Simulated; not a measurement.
## What DFT gives for LiCa4B3N6

```yaml
crystal:
  lattice:
    - [-3.53135, 3.53135, 3.53135]
    - [3.53135, -3.53135, 3.53135]
    - [3.53135, 3.53135, -3.53135]
  atoms:
    - { symbol: B, position: [0.00000, 0.50000, 0.50000] }
    - { symbol: B, position: [0.50000, 0.00000, 0.50000] }
    - { symbol: B, position: [0.50000, 0.50000, 0.00000] }
    - { symbol: Li, position: [0.00000, 0.00000, 0.00000] }
    - { symbol: Ca, position: [0.50000, 0.50000, 0.50000] }
    - { symbol: Ca, position: [0.50000, 0.00000, 0.00000] }
    - { symbol: Ca, position: [0.00000, 0.00000, 0.50000] }
    - { symbol: Ca, position: [0.00000, 0.50000, 0.00000] }
    - { symbol: N, position: [0.00000, 0.31300, 0.31300] }
    - { symbol: N, position: [0.31300, 0.00000, 0.31300] }
    - { symbol: N, position: [0.00000, 0.68700, 0.68700] }
    - { symbol: N, position: [0.68700, 0.00000, 0.68700] }
    - { symbol: N, position: [0.31300, 0.31300, 0.00000] }
    - { symbol: N, position: [0.68700, 0.68700, 0.00000] }
```

Single point with PBE, no spin polarisation. Cutoff 420 eV, PAW datasets, 5×5×5 Γ-centred k mesh, fermi-dirac filling (width 0.1 eV).

Question: Metal or insulator? Give the gap.

Answer: The gap is 2.31 eV, indirect (the least direct gap found is 3.14 eV).

Question: What does the stress say?

Answer: The pressure is 4.2 GPa (compression positive), so with the atoms held at these fractions the cell would first expand; the forces are large, so a full relaxation may end otherwise.

Question: What is the character of the valence top and the conduction bottom?

Answer: Within 0.7 eV of the edges, the states project mainly on N p (91 %) below the gap and on Ca s (55 %) and N s (18 %) above it.

Question: Where is the largest force?

Answer: The largest is on N10 (and as large on other atoms): 1.07 eV/Å, components (0.00, -1.07, 0.00). It makes 180° with the line to a nearest neighbour, B2 at 1.32 Å, pointing away from it.

Origin: a database entry at a rescaled volume.

Run time: the run behind this (14 atoms in its input) took 2.4 min on one thread (processor not recorded). The command was `dft run input.yaml --threads 1 --pin off --max-ram 2560MiB --backend cpu --events-out ev --progress --plain --runs-dir out`. The program was a development build.
